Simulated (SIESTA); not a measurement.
The system is Fe.

```xyz
1
Lattice="-1.4430 1.4430 1.4430 1.4430 -1.4430 1.4430 1.4430 1.4430 -1.4430" Properties=species:S:1:pos:R:3 pbc="T T T"
Fe    0.0000    0.0000    0.0000
```

Base run:

| Property | Result |
| --- | --- |
| Program | SIESTA 5.4.2 |
| Functional | PBE |
| Potentials or basis | PseudoDojo 0.4 standard (PBE files) |
| Basis | DZP (energy shift 0.003 Ry; two zetas on semicore shells) |
| Grid cutoff | 800 Ry |
| Energy shift | 0.003 Ry |
| k mesh | 13 × 13 × 13 |
| Occupations | fermi-dirac, width 0.05 eV |
| Spin | collinear spin, ferromagnetic start |
| Starting moments | [3.0] μB |

Its results: band gap on the k mesh none (metal or under the smearing width); pressure -6.8 GPa; net moment 2.44 μB per cell; site moments Fe +2.44 μB.

The run is repeated on the same cell with these changes: basis from DZP (energy shift 0.003 Ry; two zetas on semicore shells) to DZ (energy shift 0.01 Ry); energy shift from 0.003 Ry to 0.01 Ry. What comes out?

Band gap on the k mesh none (metal or under the smearing width); pressure -28.5 GPa; net moment 2.66 μB per cell; site moments Fe +2.66 μB.

Caveats: the basis of atomic orbitals isn't converged, which shifts pressures, moduli and gaps; short orbitals over semicore shells can move pressures by several GPa (some runs); the basis has no polarisation orbitals (some runs); semicore shells carry a single zeta, which can move pressures by several GPa and volumes by a few percent (some runs); the pressure on the cell as given is tens of GPa (some runs).

Not every run made on this cell is shown here.

Wall times: PBE band structure, 13 s on one thread of Arm Neoverse V2; PBE single point, 86 s on one thread of Arm Neoverse V1. Launch command of the longer: `siesta Fe.fdf > Fe.out 2>&1`. Each time covers all that its run computed. The hosts were shared with other jobs, which can slow a run.
